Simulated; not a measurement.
# Zn3Cu: what symmetry allows forces and stress to be

```
CELL_PARAMETERS angstrom
1.58559 -2.12922 0.00000
1.70436 2.21228 0.00000
0.00000 0.00000 8.45264
ATOMIC_POSITIONS crystal
Zn 0.50000 0.50000 0.79649
Zn 0.00000 0.00000 0.52304
Zn 0.50000 0.50000 0.19699
Cu 0.00000 0.00000 0.98348
```

Theory: DFT PBE, scalar-relativistic, plane waves, PAW.

Settings: cutoff 420 eV, Γ-centred mesh 14×14×6 on the computed 4-atom cell, Gaussian smearing of 0.10 eV; no spin polarisation.

This distorted cell has space group P2, with 2 operations.

**Question.** Without a calculation: in which directions can each atom feel a force?

**Answer.** A force must be left unchanged by every operation that keeps its atom in place, so it lies in the space that those operations leave fixed. Atoms that the group maps onto each other feel forces of one size.
| atom | site symmetry | operations at the site | equivalent to atom | allowed force (Cartesian) |
| --- | --- | --- | --- | --- |
| Zn1 | 2 | 2 | 1 | along (0.00, 0.00, 1.00) |
| Zn2 | 2 | 2 | 2 | along (0.00, 0.00, 1.00) |
| Zn3 | 2 | 2 | 3 | along (0.00, 0.00, 1.00) |
| Cu4 | 2 | 2 | 4 | along (0.00, 0.00, 1.00) |

That leaves 4 independent force components of 12, tied by 1 condition that the forces sum to zero, so 3 remain. A relaxation in this cell that keeps the symmetry moves the atoms in these directions alone.

**Question.** And the stress tensor?

**Answer.** It must be invariant under the point group, which leaves 4 independent components: yz, xz vanish.

**Question.** Do the computed values obey this?

**Answer.** Yes. Forces (eV/Å):
```
Zn1  0.000  0.000 -1.938
Zn2  0.000  0.000 -0.257
Zn3  0.000  0.000  0.959
Cu4  0.000  0.000  1.235
```

Stress (GPa, compression positive, xx yy zz yz xz xy): 6.55 -4.53 5.34 0.00 0.00 0.26. The program imposes the same operations on density, forces and stress, so this confirms the analysis and is no independent test of the calculation.

Cost: the PBE single point behind this (4 atoms in its input) took 68 s of wall time on one thread (processor not recorded). The program was a development build.
